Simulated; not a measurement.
Crystal: CsBr.

```xyz
2
Lattice="0.0000 3.6610 3.6610 3.6610 0.0000 3.6610 3.6610 3.6610 0.0000" Properties=species:S:1:pos:R:3 pbc="T T T"
Cs    0.0000    0.0000    0.0000
Br    3.6610    3.6610    3.6610
```

The cell comes from a database or a generator and needn't be the stable form of this composition.

```yaml
Program: an electronic-structure code
Task: relaxation of cell and atoms
Functional: PBEsol
Dispersion: D3(BJ)
Potentials_or_basis: all-electron LAPW, scalar-relativistic
Basis_error_allowed: 0.001 eV/atom
k_mesh: 6 × 6 × 6
Occupations: fermi-dirac, width 0.05 eV
Spin: no spin polarisation
```

At the start: volume 49.07 Å³/atom.

Question: Where does the relaxation end?

Answer: Over 5 steps the energy falls by 22.3 meV/atom and the volume is 44.08 Å³/atom (-10.2 %); space group Fm-3m (No. 225, to 0.05 Å).

The path:
```tsv
step	energy change (eV)	largest force (eV/Å)	volume (Å³)
1	0.0000	0.0000	98.14
2	-0.0269	0.0000	94.07
3	-0.0429	0.0000	86.13
4	-0.0446	0.0000	88.17
5	-0.0446	0.0000	88.17
```

Final structure:
```
Cs Br
1.0
     0.00000    3.53259    3.53259
     3.53259    0.00000    3.53259
     3.53259    3.53259    0.00000
Cs Br
1 1
Direct
  0.00000 0.00000 0.00000
  0.50000 0.50000 0.50000
```

Cost: the PBEsol+D3(BJ) cell relaxation behind this (2 atoms in its input) took 27 s of wall time on one thread of AMD EPYC 7571, with a peak memory of 0.29 GiB. Launch command: `dft run input.yaml --threads 1 --pin off --max-ram 3072MiB --backend cpu --events-out ev --progress --plain --runs-dir out`. The host was shared, and the program was a development build.
